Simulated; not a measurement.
An input for CsAlF4

```yaml
crystal:
  lattice:
    - [9.5, 0.0, 0.0]
    - [-4.75, 8.227241336, 0.0]
    - [0.0, 0.0, 3.713]
  atoms:
    - { symbol: Cs, position: [0.5694, 0.0, 0.5] }
    - { symbol: Cs, position: [0.4306, 0.4306, 0.5] }
    - { symbol: Cs, position: [0.0, 0.5694, 0.5] }
    - { symbol: Al, position: [0.215, 0.0, 0.0] }
    - { symbol: Al, position: [0.785, 0.785, 0.0] }
    - { symbol: Al, position: [0.0, 0.215, 0.0] }
    - { symbol: F, position: [0.4191, 0.1565, 0.0] }
    - { symbol: F, position: [0.7374, 0.5809, 0.0] }
    - { symbol: F, position: [0.8435, 0.2626, 0.0] }
    - { symbol: F, position: [0.1565, 0.4191, 0.0] }
    - { symbol: F, position: [0.5809, 0.7374, 0.0] }
    - { symbol: F, position: [0.2626, 0.8435, 0.0] }
    - { symbol: F, position: [0.2068, 0.0, 0.5] }
    - { symbol: F, position: [0.7932, 0.7932, 0.5] }
    - { symbol: F, position: [0.0, 0.2068, 0.5] }
    - { symbol: F, position: [0.8458, 0.0, 0.0] }
    - { symbol: F, position: [0.1542, 0.1542, 0.0] }
    - { symbol: F, position: [0.0, 0.8458, 0.0] }
kpoints:
  mp_grid: { grid: [3, 3, 7] }
scf:
  occupations: { method: fermi_dirac, width: 0.02 }
  max_iter: 75
hamiltonian:
  xc: pbe
  Pseudopotentials: { kind: paw }
output:
  forces: true
  stress: true
  populations: true
  efg:
    quadrupole_moments_barn: { Cs: -0.00343, Al: 0.1466 }
    contact_densities: true
```

```sh
dft run input.yaml --threads 1 --pin off --max-ram 3072MiB --backend cpu --events-out ev --progress --plain --runs-dir out
```

Q: What happens when this input is run?

A: The program refused the input. The input holds a misspelt key. The program says:

```
Error: YAML parse error: error: line 32 column 3: unknown field `Pseudopotentials`, expected one of xc, dispersion, noncollinear_xc, pseudopotentials, hubbard, deformation_potential_offset, integrals
  --> <input>:32:3
   |
30 | hamiltonian:
31 |   xc: pbe
32 |   Pseudopotentials: { kind: paw }
   |   ^ unknown field `Pseudopotentials`, expected one of xc, dispersion, noncollinear_xc, pseudopotentials, hubbard, deformation_potential_offset, integrals
33 | output:
34 |   forces: true
   |
```

Against a sound input the change was `hamiltonian.pseudopotentials`: pseudopotentials → Pseudopotentials; `scf.max_iter`: not typed → 75.

With the sound settings the run converges and gives V_zz (10²¹ V/m²) Cs -4.73 (η 0.98), Al 1.86 (η 0.20), F7 6.03 (η 0.06), F13 11.88 (η 0.03), F16 10.63 (η 0.15); a site carries the number of its first atom in the input. The largest force is 0.4 eV/Å, so the atoms aren't at the calculated equilibrium and relaxing them would move these values. Without spin–orbit coupling (the program notes it for Cs) the gradients can shift by some per cent, and by up to a factor of two, as the program warns.
